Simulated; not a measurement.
# Diffusion barrier of Li in AlAs, part 2 of 2

How high is the barrier in AlAs when interstitial Li hops to an equivalent place? Supercell of 12 sites with charge +1; relaxed ends, then a climbing-image band.

DFT PBE, scalar-relativistic, plane waves, PAW.

**6. The band, a jump of 3.32 Å**

The first end is the relaxed cell above; the second is its image under a symmetry operation of the host.

input.yaml

```yaml
crystal:
  lattice:
    - [0.0, 0.0, -6.6411715278]
    - [0.0, 7.0003498244, 0.0]
    - [6.0624807833, -3.5001749122, 0.0]
  atoms:
    - { symbol: Al, position: [1.0039149351, 0.3501156184, 1.0000063167] }
    - { symbol: Al, position: [1.0039234127, 0.6498806115, 0.6498822359] }
    - { symbol: Al, position: [1.0039088402, 5.9697e-06, 0.3501094647] }
    - { symbol: Al, position: [0.4963511165, 0.3324586981, 0.3324585602] }
    - { symbol: Al, position: [0.4963370624, 0.667537441, 0.9999983047] }
    - { symbol: Al, position: [0.4963286069, -1.606e-06, 0.6675406407] }
    - { symbol: As, position: [0.6255623639, 0.3351977437, 0.9999958055] }
    - { symbol: As, position: [0.6255630153, 0.6647970013, 0.6647962359] }
    - { symbol: As, position: [0.6255572324, -3.5324e-06, 0.3352020147] }
    - { symbol: As, position: [0.123833009, 0.3220801536, 0.3220796226] }
    - { symbol: As, position: [0.1238149055, 0.6779201041, 1.0000016953] }
    - { symbol: As, position: [0.1238057855, 1.606e-06, 0.6779155687] }
    - { symbol: Li, position: [0.8042124048, -3.80489e-05, -4.65047e-05] }
total_charge: 1
basis:
  ecutwfc: 420
  xc_grid: 2
kpoints:
  mp_grid: { grid: [2, 3, 3], shift: [0.5, 0.0, 0.0] }
hamiltonian:
  xc: pbe
scf:
  occupations: { method: gaussian, width: 0.02 }
output:
  forces: true
neb:
  images: 5
  f_tol: 0.05
  max_iterations: 70
  order_check: false
  final_atoms:
    - { symbol: Al, position: [0.9963511165, 0.3324585602, 0.9999998621] }
    - { symbol: Al, position: [0.9963286069, 0.6675406407, 0.6675422467] }
    - { symbol: Al, position: [0.9963370624, -1.6953e-06, 0.3324608637] }
    - { symbol: Al, position: [0.5039088402, 0.3501094647, 0.350103495] }
    - { symbol: Al, position: [0.5039234127, 0.6498822359, 1.0000016243] }
    - { symbol: Al, position: [0.5039149351, 6.3167e-06, 0.6498906983] }
    - { symbol: As, position: [0.623833009, 0.3220796226, 0.9999994691] }
    - { symbol: As, position: [0.6238057855, 0.6779155687, 0.6779139627] }
    - { symbol: As, position: [0.6238149055, 1.6953e-06, 0.3220815912] }
    - { symbol: As, position: [0.1255572324, 0.3352020147, 0.3352055471] }
    - { symbol: As, position: [0.1255630153, 0.6647962359, 0.9999992346] }
    - { symbol: As, position: [0.1255623639, -4.1945e-06, 0.6647980617] }
    - { symbol: Li, position: [0.3042124048, -4.65047e-05, -8.4558e-06] }
```

Started as:

```console
$ dft run input.yaml --threads 4 --pin off --max-ram 8192MiB --backend cpu --events-out ev --progress --plain --runs-dir out
```

Standard output (excerpt; [...] marks lines left out):

```text
Warning: neb: disabling space-group detection — the band's intermediate images generally break the endpoint symmetry, so no spatial operation reduces the k-mesh or symmetrises the density, except that a semilocal band can use its path's symmetry ahead of convergence; time reversal is [...]
Warning: RAYON_NUM_THREADS=4 ignored (pool sized by the plan → 4); use --threads N
[...]
Pseudopotentials: kind: paw
Pseudopotential: Al, paw, valence charge 3, recommended cutoff 420 eV (normal), Al.paw
Pseudopotential: As, paw, valence charge 15, recommended cutoff 420 eV (normal), As.paw
Pseudopotential: Li, paw, valence charge 3, recommended cutoff 420 eV (normal), Li.paw
Functional definition: PBE
[...]
parallel-image band execution: 4 concurrent image workers
NEB image 0
Crystal: 13 atoms, lattice volume = 281.848 Å³
Basis set: ecut = 420 eV, 5477 PW (Γ), exchange–correlation on 90×96×96 points (8 copies of the dense FFT grid, shifted against one another)
Bands: 68, of which v1, the nominal top of the filled ones, is band 55 counted from 1 (54 counted from 0)
Symmetry: 1 space group operations
k-points: 9 of 18 (time reversal used)
[...]
SCF iter   1: F=—  HF=-32580.426163 eV  |F-HF|=—  |Δ(HF+E_count)|=         —  Δρ=1.85e-2  dr2=1.31e0  ethr=1.77e-3  ⟨swp⟩=6.9  Hψ=2531  notcnv=0
[...]
NSCF: frozen V_eff on 9 k-points
NEB image 6
[...]
NSCF: frozen V_eff on 9 k-points
NEB end point (image 0): max|allowed force component| = 7.739e-3 eV/Å (the criterion of neb.relax_end_points is 1.000e-2)
NEB end point (image 6): max|allowed force component| = 7.739e-3 eV/Å (the criterion of neb.relax_end_points is 1.000e-2)
NEB image 1
[...]
NEB image 2
[...]
NEB image 3
[...]
SCF iter   6: F=—  HF=-32578.870014 eV  |F-HF|=—  |Δ(HF+E_count)|=   1.58e-4  Δρ=2.42e-5  dr2=2.86e-6  ethr=6.02e-8  ⟨swp⟩=2.0  Hψ=824  notcnv=0  defer=57
```

**7. The log goes on: climbing-image band for the jump of Li by 3.32 Å**

Output, continued (excerpt; [...] marks lines left out):

```text
SCF iter   7: F=—  HF=-32578.870019 eV  |F-HF|=—  |Δ(HF+E_count)|=   5.13e-6  Δρ=6.64e-6  dr2=2.08e-7  ethr=2.60e-9  ⟨swp⟩=2.0  Hψ=1045  notcnv=0  defer=57
[...]
NEB image 4
[...]
NEB image 5
[...]
NEB iter   1: max|band force component| = 1.001e0 eV/Å  barrier→ = 0.9389 eV  barrier← = 0.9389 eV  Δτ_max = 0.0980 Å  (57 SCF iters)
[...]
NEB iter   2: max|band force component| = 1.814e-1 eV/Å  barrier→ = 0.7112 eV  barrier← = 0.7112 eV  CI = image 3  Δτ_max = 0.0293 Å  (36 SCF iters)
NEB image 1
[...]
SCF iter   5: F=—  HF=-32579.661310 eV  |F-HF|=—  |Δ(HF+E_count)|=   1.71e-7  Δρ=4.80e-6  dr2=1.48e-7  ethr=9.09e-11  ⟨swp⟩=5.0  Hψ=2228  notcnv=0
```

**8. The log goes on: climbing-image band for the jump of Li by 3.32 Å**

Output, continued (excerpt; [...] marks lines left out):

```text
SCF iter   6: F=-32579.661310 eV  HF=-32579.661310 eV  |F-HF|=3.14e-9  |Δ(HF+E_count)|=   6.80e-8  Δρ=2.31e-6  dr2=2.75e-8  ethr=9.09e-11  ⟨swp⟩=4.0  Hψ=2116  notcnv=0
[...]
NEB image 2
[...]
NEB image 3
[...]
NEB image 4
[...]
NEB image 5
[...]
SCF iter   5: F=-32579.665292 eV  HF=-32579.665292 eV  |F-HF|=4.47e-8  |Δ(HF+E_count)|=   1.61e-7  Δρ=3.69e-6  dr2=5.70e-8  ethr=9.09e-11  ⟨swp⟩=4.2  Hψ=1991  notcnv=0
[...]
NEB image 1
NSCF: frozen V_eff on 9 k-points
NEB image 2
NSCF: frozen V_eff on 9 k-points
NEB image 4
NSCF: frozen V_eff on 9 k-points
NEB image 5
NSCF: frozen V_eff on 9 k-points
NEB image 3
NSCF: frozen V_eff on 9 k-points
[...]
NEB iter   3: max|band force component| = 3.270e-2 eV/Å  barrier→ = 0.7029 eV  barrier← = 0.7029 eV  CI = image 3  Δτ_max = 0.0000 Å  (29 SCF iters)
SCF converged after 6 iterations
Free energy (F): -32579.105964 eV
[...]
    - { symbol: Al, position: [1.0053621293336232, -2.7016924378786555e-6, 0.3335608448814635] }
    - { symbol: Al, position: [0.49103384003315714, 0.35233950796651825, 0.35234033118136915] }
    - { symbol: Al, position: [0.4910345765041351, 0.647650522102305, 0.999998200260827] }
    - { symbol: Al, position: [0.49103411664737584, -2.6908303958905755e-6, 0.6476527697833842] }
    - { symbol: As, position: [0.6294073827329962, 0.32985684221068956, 0.9999979022386375] }
    - { symbol: As, position: [0.6294072713894895, 0.6701327868535383, 0.6701336821296475] }
    - { symbol: As, position: [0.6294074278838787, -2.9762177976844217e-6, 0.32985930209498876] }
    - { symbol: As, position: [0.12191055363343657, 0.33351699399834417, 0.3335179446620903] }
    - { symbol: As, position: [0.1219109503882656, 0.6664776136947241, 0.9999983201114303] }
    - { symbol: As, position: [0.1219108521961472, -2.6129426345389284e-6, 0.6664787368567094] }
    - { symbol: Li, position: [0.559969523242006, -1.1734210872366172e-5, -7.918201636153284e-6] }
```

Wall time 96 s (4 threads of Arm Neoverse V2, shared host); peak memory 1.5 GiB.

**9. What the band shows**

The 5 inner images lie between the fixed ends 0 and 6. Energy is taken from image 0, and the path length is the program's own coordinate along the band.

| image | path (Å) | energy (eV) | Li13 x y z (Å) | band force (eV/Å) |
| --- | --- | --- | --- | --- |
| 0 | 0.000 | 0.0000 | 0.00 0.00 -5.34 | - |
| 1 | 0.536 | 0.1476 | 0.00 0.00 -4.81 | 0.007 |
| 2 | 1.072 | 0.4999 | 0.00 0.00 -4.26 | 0.025 |
| 3* | 1.608 | 0.7029 | 0.00 0.00 -3.72 | 0.033 |
| 4 | 2.165 | 0.4928 | 0.00 0.00 -3.15 | 0.030 |
| 5 | 2.721 | 0.1436 | 0.00 0.00 -2.58 | 0.016 |
| 6 | 3.278 | 0.0000 | 0.00 0.00 -2.02 | - |

The star marks the climbing image.

image, energy (eV) and a bar:
```
        0      0.000 
        1      0.148 ######
        2      0.500 #####################
        3      0.703 ##############################
        4      0.493 #####################
        5      0.144 ######
        6      0.000
```

How the highest energy settled:

| iteration | highest image above image 0 (eV) | largest band force (eV/Å) |
| --- | --- | --- |
| 1 | 0.9389 | 1.001 |
| 2 | 0.7112 | 0.181 |
| 3 | 0.7029 | 0.033 |

The band as a trajectory file:

```xyz
13
Lattice="0.000 0.000 -6.641 0.000 7.000 0.000 6.062 -3.500 0.000" Properties=species:S:1:pos:R:3 pbc="T T T" image=0 dE=0.0000
Al    6.063   -1.049   -6.667
Al    3.940    2.275   -6.667
Al    2.123   -1.225   -6.667
Al    2.016    1.164   -3.296
Al    6.062    1.173   -3.296
Al    4.047   -2.337   -3.296
As    6.062   -1.154   -4.154
As    4.030    2.327   -4.154
As    2.032   -1.173   -4.154
As    1.953    1.127   -0.822
As    6.062    1.245   -0.822
As    4.110   -2.373   -0.822
Li    0.000    0.000   -5.341
13
Lattice="0.000 0.000 -6.641 0.000 7.000 0.000 6.062 -3.500 0.000" Properties=species:S:1:pos:R:3 pbc="T T T" image=1 dE=0.1476
Al    6.062   -1.117   -6.681
Al    3.998    2.309   -6.681
Al    2.064   -1.192   -6.681
Al    2.040    1.178   -3.273
Al    6.062    1.145   -3.273
Al    4.023   -2.323   -3.273
As    6.062   -1.146   -4.161
As    4.024    2.323   -4.161
As    2.038   -1.177   -4.161
As    1.995    1.152   -0.818
As    6.062    1.196   -0.818
As    4.067   -2.348   -0.818
Li    0.000    0.000   -4.807
13
Lattice="0.000 0.000 -6.641 0.000 7.000 0.000 6.062 -3.500 0.000" Properties=species:S:1:pos:R:3 pbc="T T T" image=2 dE=0.4999
Al    6.062   -1.152   -6.685
Al    4.029    2.326   -6.685
Al    2.034   -1.174   -6.685
Al    2.087    1.205   -3.259
Al    6.062    1.091   -3.259
Al    3.976   -2.295   -3.259
As    6.062   -1.158   -4.173
As    4.034    2.329   -4.173
As    2.029   -1.171   -4.173
As    2.016    1.164   -0.814
As    6.062    1.172   -0.814
As    4.046   -2.336   -0.814
Li    0.000    0.000   -4.264
13
Lattice="0.000 0.000 -6.641 0.000 7.000 0.000 6.062 -3.500 0.000" Properties=species:S:1:pos:R:3 pbc="T T T" image=3 dE=0.7029
Al    6.062   -1.165   -6.677
Al    4.040    2.333   -6.677
Al    2.022   -1.168   -6.677
Al    2.136    1.233   -3.261
Al    6.062    1.034   -3.261
Al    3.926   -2.267   -3.261
As    6.062   -1.191   -4.180
As    4.063    2.346   -4.180
As    2.000   -1.155   -4.180
As    2.022    1.167   -0.810
As    6.062    1.165   -0.810
As    4.041   -2.333   -0.810
Li    0.000    0.000   -3.719
13
Lattice="0.000 0.000 -6.641 0.000 7.000 0.000 6.062 -3.500 0.000" Properties=species:S:1:pos:R:3 pbc="T T T" image=4 dE=0.4928
Al    6.062   -1.170   -6.660
Al    4.044    2.335   -6.660
Al    2.018   -1.165   -6.660
Al    2.169    1.252   -3.284
Al    6.062    0.996   -3.284
Al    3.894   -2.248   -3.284
As    6.062   -1.239   -4.173
As    4.104    2.370   -4.173
As    1.958   -1.131   -4.173
As    2.020    1.166   -0.814
As    6.062    1.168   -0.814
As    4.043   -2.334   -0.814
Li    0.000    0.000   -3.154
13
Lattice="0.000 0.000 -6.641 0.000 7.000 0.000 6.062 -3.500 0.000" Properties=species:S:1:pos:R:3 pbc="T T T" image=5 dE=0.1436
Al    6.062   -1.173   -6.640
Al    4.047    2.337   -6.640
Al    2.015   -1.164   -6.640
Al    2.168    1.252   -3.317
Al    6.062    0.997   -3.317
Al    3.894   -2.248   -3.317
As    6.062   -1.270   -4.155
As    4.131    2.385   -4.155
As    1.932   -1.115   -4.155
As    2.021    1.167   -0.825
As    6.062    1.166   -0.825
As    4.041   -2.333   -0.825
Li    0.000    0.000   -2.584
13
Lattice="0.000 0.000 -6.641 0.000 7.000 0.000 6.062 -3.500 0.000" Properties=species:S:1:pos:R:3 pbc="T T T" image=6 dE=0.0000
Al    6.062   -1.173   -6.617
Al    4.047    2.337   -6.617
Al    2.016   -1.164   -6.617
Al    2.122    1.225   -3.347
Al    6.062    1.049   -3.347
Al    3.940   -2.275   -3.347
As    6.062   -1.246   -4.143
As    4.110    2.373   -4.143
As    1.953   -1.127   -4.143
As    2.032    1.173   -0.834
As    6.062    1.154   -0.834
As    4.030   -2.327   -0.834
Li    0.000    0.000   -2.020
```

**10. Outcome**

What follows sums up all 2 parts.

| quantity | value |
| --- | --- |
| barrier forwards | 0.70 eV |
| barrier backwards | 0.70 eV |
| second end relative to first | 0.000 eV |
| highest image | 3 of 0 to 6, climbing |
| band iterations | 3 |
| neighbours of Li at the start; at the top | 3 As at 2.63 Å, 3 Al at 2.79 Å; 3 As at 2.35 Å, 3 Al at 2.51 Å |
| step 4, run with xc scan0x (against step 2) | refused |

In words: The top lies 0.70 eV above the first end, or 27 kT at room temperature, which at an assumed attempt frequency of 10^13 s⁻¹ means a rate near 10^1 s⁻¹. The ends differ by 1 meV at most. The input switches the test of curvatures off, so the top was not shown to be a first-order saddle. The top still moved by 8 meV in the last iteration, which bounds the digits to trust. The small cell leaves errors of about a tenth of an eV.
